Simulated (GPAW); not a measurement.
Crystal: CuAu.

```xyz
2
Lattice="2.8107 0.0000 0.0000 0.0000 2.8107 0.0000 0.0000 0.0000 3.6850" Properties=species:S:1:pos:R:3 pbc="T T T"
Au    0.0000    0.0000    0.0000
Cu    1.4054    1.4054    1.8425
```

* Program: GPAW 26.7.0
* Task: relaxation of cell and atoms
* Functional: PBEsol
* Potentials or basis: PAW data sets generated in the run's folder for this functional
* Cutoff: 600 eV
* Basis: pw
* k mesh: 8 × 8 × 6
* Occupations: fermi-dirac, width 0.05 eV
* Spin: no spin polarisation

At the start: pressure -0.9 GPa; volume 14.56 Å³/atom.

Task: How do energy, volume and symmetry change on relaxing?

Result: Over 12 steps the energy falls by 12.0 meV/atom and the volume is 14.38 Å³/atom (-1.2 %); space group P4/mmm (No. 123, to 0.05 Å).

Step by step:
| step | energy change (eV) | largest force (eV/Å) | pressure (GPa) | volume (Å³) |
| --- | --- | --- | --- | --- |
| 1 | 0.0000 | 0.0000 | -0.95 | 29.11 |
| 2 | -0.0008 | 0.0000 | -0.65 | 29.06 |
| 3 | -0.0041 | 0.0000 | 1.39 | 28.70 |
| 4 | -0.0051 | 0.0000 | 1.52 | 28.68 |
| 5 | -0.0092 | 0.0000 | 0.94 | 28.76 |
| 6 | -0.0100 | 0.0000 | 0.19 | 28.87 |
| 7 | -0.0101 | 0.0000 | -0.19 | 28.92 |
| 8 | -0.0164 | 0.0000 | -3.49 | 29.41 |
| 9 | 0.0282 | 0.0000 | -4.50 | 29.74 |
| 10 | -0.0191 | 0.0000 | -2.94 | 29.30 |
| 11 | -0.0208 | 0.0000 | -2.34 | 29.19 |
| 12 | -0.0239 | 0.0000 | 0.07 | 28.76 |

Final structure:
```
CELL_PARAMETERS angstrom
3.04333 0.00000 0.00000
0.00000 3.04333 0.00000
0.00000 0.00000 3.10476
ATOMIC_POSITIONS crystal
Au 0.00000 0.00000 0.00000
Cu 0.50000 0.50000 0.50000
```

Caveat: with these Cu and Au data sets, volumes or pressures lay over 1.5 % or 2 GPa off other programs in two to four cells of ten; the real-space grid changes only in steps as the cell moves.

Timing: the PBEsol cell relaxation behind this (2 atoms in its input) took 4.7 min on one thread of Arm Neoverse V1. The host was shared, so the time is rough.
